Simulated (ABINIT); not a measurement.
Crystal: TiSe2.

```
Se Ti
1.0
     3.53600    0.00000    0.00000
    -1.76800    3.06227    0.00000
     0.00000    0.00000    6.00400
Se Ti
2 1
Direct
  0.66667 0.33333 0.74480
  0.33333 0.66667 0.25520
  0.00000 0.00000 0.00000
```

* Program: ABINIT 10.8.3 (patched build)
* Task: relaxation of cell and atoms
* Functional: LDA
* Potentials or basis: PseudoDojo NC SR LDA v0.4.1 standard
* Cutoff: 1170 eV
* k mesh: 7 × 7 × 4
* Occupations: fermi-dirac, width 0.05 eV
* Spin: no spin polarisation

At the start: pressure -4.8 GPa; volume 21.67 Å³/atom.

Where does the relaxation end?

Over 10 steps the energy falls by 25.3 meV/atom and the volume is 19.76 Å³/atom (-8.8 %); space group P-3m1 (No. 164, to 0.05 Å).

Step by step:
| step | energy change (eV) | largest force (eV/Å) | pressure (GPa) | volume (Å³) |
| --- | --- | --- | --- | --- |
| 1 | 0.0000 | 0.2718 | -4.83 | 65.01 |
| 2 | -0.0266 | 0.1044 | -3.57 | 64.06 |
| 3 | -0.0555 | 0.3303 | 0.04 | 61.58 |
| 4 | -0.0576 | 0.2925 | -0.09 | 61.55 |
| 5 | -0.0678 | 0.0434 | -0.27 | 60.61 |
| 6 | -0.0683 | 0.0462 | -0.18 | 60.48 |
| 7 | -0.0737 | 0.0584 | 0.66 | 59.12 |
| 8 | -0.0752 | 0.0353 | 0.48 | 59.05 |
| 9 | -0.0759 | 0.0009 | 0.00 | 59.30 |
| 10 | -0.0759 | 0.0000 | 0.00 | 59.29 |

Final structure:
```cif
data_structure
_symmetry_space_group_name_H-M 'P 1'
_symmetry_Int_Tables_number 1
_cell_length_a 3.4411
_cell_length_b 3.4411
_cell_length_c 5.7821
_cell_angle_alpha 90.000
_cell_angle_beta 90.000
_cell_angle_gamma 120.000
_cell_volume 59.29
loop_
_atom_site_label
_atom_site_type_symbol
_atom_site_fract_x
_atom_site_fract_y
_atom_site_fract_z
_atom_site_occupancy
Se1 Se 0.66667 0.33333 0.73470 1
Se2 Se 0.33333 0.66667 0.26530 1
Ti1 Ti 0.00000 0.00000 0.00000 1
```

The LDA cell relaxation behind this (3 atoms in its input) needed 8 min of wall time on 4 MPI ranks of AMD EPYC 7R13 (Zen 3). Command: `mpirun --bind-to none -np 4 abinit run.abi > log 2>&1`. The host was shared with other jobs, which can slow a run.
